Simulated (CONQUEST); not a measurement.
Crystal: SnS2 (Berndtite-2T).

```
Sn S
1.0
     3.63900    0.00000    0.00000
     0.00000    5.86800    0.00000
     0.00000    0.00000    6.30293
Sn S
2 4
Direct
  0.00000 0.00000 0.00000
  0.50000 0.00000 0.50000
  0.00000 0.75000 0.33333
  0.50000 0.75000 0.83333
  0.00000 0.25000 0.66667
  0.50000 0.25000 0.16667
```

Base run:

| Quantity | Value |
| --- | --- |
| Program | CONQUEST 1.3 |
| Functional | PBE |
| Potentials or basis | PseudoDojo NC PBE, DZP, grid cutoff 120 Ha |
| k mesh | 7 × 5 × 4 |
| Occupations | fermi-dirac, width 0.05 eV |
| Spin | no spin polarisation |

Its results: band gap on the k mesh 1.35 eV; pressure 5.6 GPa; largest force 0.451 eV/Å.

**Question.** The run is repeated on the same cell with these changes: potentials or basis from PseudoDojo NC PBE, DZP, grid cutoff 120 Ha to PseudoDojo NC PBE, SZP, grid cutoff 120 Ha. What comes out?

**Answer.** Band gap on the k mesh 1.28 eV; pressure 7.7 GPa; largest force 0.926 eV/Å.

Caveats: spin-orbit coupling is left out, which moves the levels of the heavy elements; an odd mesh through Γ misses points on the zone boundary, where band edges often lie; this functional lacks dispersion, which binds the layers, so the pressure and a relaxed spacing across them are unreliable; the basis of atomic orbitals isn't converged, which shifts pressures, moduli and gaps; the box holds several primitive cells, so bands are folded and the points are those of the box's own zone (some runs); the atomic basis is small (some runs).

Timing: of two timed runs behind this (PBE single point), the shorter took 18 s of wall time and the longer 31 s, on one thread of AMD EPYC 9R45 (Zen 5). Launch command: `Conquest`. The hosts were shared with other jobs, which can slow a run.
